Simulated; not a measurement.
# Point defect: C interstitial in SnSe

Level of theory: DFT PBE, scalar-relativistic, plane waves, PAW. Run with 420 eV cutoff, 2×2×2 k-mesh, Gaussian smearing of 0.01 eV, no spin polarisation.

Host crystal, relaxed:

```cif
data_structure
_symmetry_space_group_name_H-M 'P 1'
_symmetry_Int_Tables_number 1
_cell_length_a 11.7848
_cell_length_b 4.2054
_cell_length_c 4.5673
_cell_angle_alpha 90.000
_cell_angle_beta 90.000
_cell_angle_gamma 90.000
_cell_volume 226.35
loop_
_atom_site_label
_atom_site_type_symbol
_atom_site_fract_x
_atom_site_fract_y
_atom_site_fract_z
_atom_site_occupancy
Sn1 Sn 0.62118 0.75000 0.38360 1
Sn2 Sn 0.87882 0.25000 0.88360 1
Sn3 Sn 0.37882 0.25000 0.61640 1
Sn4 Sn 0.12118 0.75000 0.11640 1
Se1 Se 0.14515 0.25000 0.52391 1
Se2 Se 0.64515 0.25000 0.97609 1
Se3 Se 0.35485 0.75000 0.02391 1
Se4 Se 0.85485 0.75000 0.47609 1
```

Supercell of 32 atoms, rows in host cell vectors: 0 0 -2; 0 -2 1; -1 0 0. Atoms relax at the host's cell, keeping the symmetry that the supercell leaves at the site. The cell is small, so energies carry finite-size errors of tenths of an eV. The host's Kohn–Sham gap is 0.62 eV. Atoms are taken from and returned to the elements' standard states.

Defect: C interstitial at (0.250, 0.250, 0.050) of the host cell.

Question: What is the formation energy of the neutral defect?

Answer: 3.77 eV.

Question: Does the neutral defect carry a moment, and how do its surroundings relax?

Answer: The neutral run had no spin polarisation, so a moment wasn't tested. The nearest neighbours before are 2 Se at 2.44 Å, 1 Se at 2.49 Å, 1 Sn at 2.50 Å, 2 Sn at 2.61 Å, 1 Se at 2.70 Å; after relaxation the atoms near the site are 1 Se at 1.88 Å, 1 Sn at 2.31 Å, 2 Sn at 2.32 Å; the largest move is 1.98 Å.

Run times: 5 of the runs behind this (inputs of 2 to 33 atoms) needed 2.5 s to 12 min of wall time each (median 9.8 s), on 1 to 4 threads of Arm Neoverse V2 (where recorded). Among them: PBE single point (32 atoms), 30 s on 4 threads; PBE relaxation (33 atoms), 12 min on 4 threads. The times give a sense of scale, and aren't a controlled comparison. Some machines were shared with other jobs. The program was a development build.
